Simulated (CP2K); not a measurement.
## TlBr under changes of volume

One of the cells (31.522 Å³/atom); the others are scaled copies at fixed shape and fractional positions:

```xyz
2
Lattice="3.9800 0.0000 0.0000 0.0000 3.9800 0.0000 0.0000 0.0000 3.9800" Properties=species:S:1:pos:R:3 pbc="T T T"
Tl    0.0000    0.0000    0.0000
Br    1.9900    1.9900    1.9900
```

```yaml
Program: CP2K 2026.2
Functional: PBE
Potentials_or_basis: POTENTIAL_UZH Tl GTH-PBE-q13, Br GTH-PBE-q7; TZVP-MOLOPT-PBE-GTH basis
Density_cutoff: 6123 eV
k_mesh: 7 × 7 × 7
Occupations: fermi-dirac, width 0.05 eV
Spin: no spin polarisation
```

```csv
volume (Å³/atom),energy over the lowest point (meV/atom),pressure (GPa),gap on the mesh (eV)
29.631,?,?,?
30.262,23.61,2.6,2.19
30.892,14.70,2.0,2.22
31.522,8.12,1.4,2.25
32.153,3.62,0.9,2.28
32.783,0.99,0.5,2.31
33.414,0.00,0.1,2.33
```

Question: What does the run at 29.631 Å³/atom give?

Answer: Energy over the lowest point 35.15 meV/atom; pressure 3.3 GPa; gap on the mesh 2.16 eV.

Worked out: A Birch-Murnaghan fit of order 3 (a polynomial in V^(-2/3)) to the other rows has its minimum at 33.51 Å³/atom, just outside them, with B0 = V·E''(V) = 19.5 GPa and B' = 5.1. It gives 35.17 meV/atom at 29.631 Å³/atom, against the run's 35.15, and -dE/dV = 3.3 GPa, against 3.3. A straight line through the other rows of the gap, of slope 1.44 eV per unit of ln V (its deformation potential), extrapolates to 2.16 eV, against the run's 2.16.

Energies are extrapolated to zero smearing.

Caveats: spin-orbit coupling is left out, which as a rule narrows the gap of such compounds by several tenths of an eV; an odd mesh through Γ misses points on the zone boundary, where band edges often lie; the basis of atomic orbitals isn't converged, which shifts pressures, moduli and gaps.

Timing: 7 timed runs behind this (PBE single point; inputs of 2 atoms) needed 20 to 34 s of wall time each (median 23 s), on one thread of Arm Neoverse V1. Launch command: `OMP_NUM_THREADS=1 cp2k.psmp -i tlbr_eos.inp -o tlbr_eos.out`. The hosts were shared with other jobs, which can slow a run.
